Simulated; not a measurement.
Runs of the program on SnSeS. Symmetry: P3m1, No. 156, trigonal system. The conventional cell has a = 3.760 Å, b = 3.760 Å, c = 6.364 Å, α = 90.00°, β = 90.00°, γ = 120.00°. Sn (site symmetry 3m) is surrounded by 3 S at 2.61 Å and 3 Se at 2.69 Å. Se (site symmetry 3m) has 3 Sn at 2.69 Å as nearest neighbours. Around S (site symmetry 3m) lie 3 Sn at 2.61 Å. The cell comes from a database or a generator and needn't be the stable form of this composition.

| task | level | cell | cutoff (eV) | basis error allowed | gap on the mesh (eV) | pressure (GPa) | largest force (eV/Å) |
| --- | --- | --- | --- | --- | --- | --- | --- |
| band structure | r2SCAN | as given | 236 | 0.002 eV/atom | (b) | -0.1 | 0.02 |
| band structure | PBEsol | as given | 236 | 0.002 eV/atom | 0.93 | -0.7 | 0.05 |
| band structure | LDA | as given | 237 | 0.002 eV/atom | 0.85 | -2.3 | (a) |
| single point | PBEsol | atoms moved at random, drawn with an rms of 0.05 Å | 277 | 0.001 eV/atom | 0.87 | -0.6 | 0.49 |
| single point | PBEsol | as given | 257 | 0.001 eV/atom | 0.93 | -0.7 | 0.05 |

Alike in all rows: potentials or basis all-electron LAPW, scalar-relativistic; no spin polarisation; k mesh 8 × 8 × 4; smearing fermi-dirac 0.05 eV.

Problem. Estimate the missing entries.

Solution. (a) 0.08; (b) 1.29.

Caveats: spin-orbit coupling is left out, which moves the levels of the heavy elements; this functional lacks dispersion, which binds the layers, so the pressure and a relaxed spacing across them are unreliable (some runs).

A k mesh can miss the band edges, and the runs leave out spin-orbit coupling on Se, Sn.

Wall times with 3 atoms in the input: LDA band structure, 25 s; PBEsol band structure, 25 s; r2SCAN band structure, 30 s; PBEsol single point (2 runs), 22 to 82 s each. They ran on 2 threads of Arm Neoverse V1. Launch command of the longest: `dft run input.yaml --threads 2 --pin off --max-ram 8192MiB --backend cpu --events-out ev --progress --plain --runs-dir out`. Each time covers all that its run computed. The hosts were shared, so the times are rough. The program was a development build.
